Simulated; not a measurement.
# NaNbO$_{3}$: settings compared

Launch command:

```bash
dft run input.yaml --threads 1 --pin off --max-ram 2560MiB --backend cpu --events-out ev --progress --plain --runs-dir out
```

Input:

```yaml
crystal:
  lattice:
    - [3.91707052, 0.0, 0.0]
    - [0.0, 3.91707052, 0.0]
    - [0.0, 0.0, 3.91707052]
  atoms:
    - { symbol: Na, position: [0.0, 0.0, 0.0] }
    - { symbol: Nb, position: [0.5, 0.5, 0.5] }
    - { symbol: O, position: [0.5, 0.5, 0.0] }
    - { symbol: O, position: [0.0, 0.5, 0.5] }
    - { symbol: O, position: [0.5, 0.0, 0.5] }
  symmetry: { tolerance: 0.0003 }
kpoints:
  mp_grid: { grid: [5, 5, 5], shift: [0, 0, 0] }
magnetization:
  spin_polarized: false
scf:
  occupations: { method: gaussian, width: 0.2598 }
hamiltonian:
  pseudopotentials: { kind: paw }
  xc: r2scan
basis:
  ecutwfc: 500
output:
  forces: true
  stress: true
  eigenvalues: true
  write_density: true
  write_potential: true
  elf: true
  volumetric_format: npy
```

Origin of the cell: a database entry, scaled a little.

Output of this run (shortened):

```
SCF iter   1: F=—  HF=-7763.693770 eV  Δρ=1.58e-2  dr2=1.93e-1  dr2_τ=2.88e-1
SCF iter   2: F=—  HF=-7763.710260 eV  Δρ=6.95e-3  dr2=1.07e-2  dr2_τ=1.08e-2  defer=10
SCF iter   3: F=—  HF=-7763.709207 eV  Δρ=2.68e-3  dr2=2.53e-3  dr2_τ=2.96e-4  defer=10
SCF iter   4: F=—  HF=-7763.708976 eV  Δρ=8.12e-4  dr2=1.85e-4  dr2_τ=2.81e-5  defer=10
SCF iter   5: F=—  HF=-7763.709012 eV  Δρ=1.27e-4  dr2=8.91e-6  dr2_τ=1.12e-6  defer=10
SCF iter   6: F=—  HF=-7763.709013 eV  Δρ=2.88e-5  dr2=5.73e-7  dr2_τ=4.27e-8  defer=10
SCF iter   7: F=-7763.709013 eV  HF=-7763.709013 eV  Δρ=5.40e-6  dr2=2.44e-8  dr2_τ=2.74e-9
SCF 1 converged in 7 iterations: F = -7763.709013 eV  dr2 = 2.44e-8
SCF converged after 7 iterations
Free energy (F): -7763.709013 eV
Harris-Foulkes:  -7763.709013 eV  (|F-HF|=9.64e-9)
Internal energy: -7763.709013 eV  (E = F + TS)
E sigma→0 (E₀):  -7763.709013 eV
Fermi energy:    8.361937 eV
--- Per-component energies (eV) ---
  E_band       = -404.375033
  E_kinetic    = 1047.435445
  E_local      = -3106.263070  (includes V_loc(G=0)·N_el)
  E_nonlocal   = 370.559191
  E_hartree    = 1062.748904
  E_xc         = -429.167168
  E_vxc        = -612.668066  (∫ρ·V_xc dr)
  E_paw        = -3836.068952  (= ΣΔE_a)
  E_vpaw       = -269.447757  (= ΣTr[D̂ρ^β])
  E_aug_tail   = 0.002798  (compensation charges beyond the density's cutoff)
  E_vtau       = 40.507626  (kinetic-family band-sum trace: ∫τ·v_τ [+ j·A + Jᵃ·Aᵃ] dr)
  E_ewald      = -2872.641639
  E_core_change = -0.314521  (= ΣΔE_core)
  E_smearing   = -0.000000  (= −TS)
  Σ components = -7763.709013   (vs F -7763.709013, Δ=0.00e0)
--- Forces (eV/Å), atoms counted from 1 ---
  atom   1  Na    -0.000000    -0.000000    -0.000000
  atom   2  Nb     0.000000     0.000000     0.000000
  atom   3  O      0.000000     0.000000     0.000000
  atom   4  O      0.000000    -0.000000    -0.000000
  atom   5  O      0.000000    -0.000000     0.000000
  max |Σ_I F_I| component: 0.0 eV/Å
--- Stress (GPa, compression-positive) ---
        5.007476       0.000000       0.000000
        0.000000       5.007476       0.000000
       -0.000000       0.000000       5.007476
  P = ⅓ Tr σ = 5.0075 GPa (50.075 kbar)
```

The same input was run again with these changes:

1. `basis.ecutrho_ratio` default → 12
2. `kpoints.mp_grid.grid` [5, 5, 5] → [4, 4, 4]; `basis.ecutwfc` 500 → "300 eV"
3. `kpoints.mp_grid.shift` [0, 0, 0] → [0.5, 0.5, 0.5]; `scf.mixing.preconditioner` default → local_kerker; `scf.occupations.width` 0.2598 → default; `scf.occupations.method` gaussian → tetrahedron_uncorrected
4. `basis.ecutwfc` 500 → "450 eV"; `scf.lower_state_search` default → standard; `scf.mixing.preconditioner` default → resta

```json
{"run": "base", "end": "converged", "SCF iterations": "7", "P (GPa)": "5.01", "max force component (eV/Å)": "0.000", "moment (μB)": "–", "ΔE(σ→0) (meV/atom)": "0"}
{"run": "1", "end": "converged", "SCF iterations": "7", "P (GPa)": "5.01", "max force component (eV/Å)": "0.000", "moment (μB)": "–", "ΔE(σ→0) (meV/atom)": "0.00"}
{"run": "2", "end": "converged", "SCF iterations": "7", "P (GPa)": "3.48", "max force component (eV/Å)": "0.000", "moment (μB)": "–", "ΔE(σ→0) (meV/atom)": "269.47"}
{"run": "3", "end": "converged", "SCF iterations": "7", "P (GPa)": "5.00", "max force component (eV/Å)": "0.000", "moment (μB)": "–", "ΔE(σ→0) (meV/atom)": "-2.16"}
{"run": "4", "end": "converged", "SCF iterations": "7", "P (GPa)": "5.01", "max force component (eV/Å)": "0.000", "moment (μB)": "–", "ΔE(σ→0) (meV/atom)": "0.96"}
```

Energies are compared only where functional, datasets, charge and starting cell are the same.

Not properties of the system: run 2 (too coarse or loose: `kpoints.mp_grid.grid` = [4, 4, 4], `basis.ecutwfc` = "300 eV").

Caveats of the base run: wide smearing.

Run 2: the cutoff lies below the datasets' advice.
Run 4: the cutoff lies below the datasets' advice.

The base run took 2.3 s of wall time on 1 CPU thread(s) of a shared host, from the program's own first density.
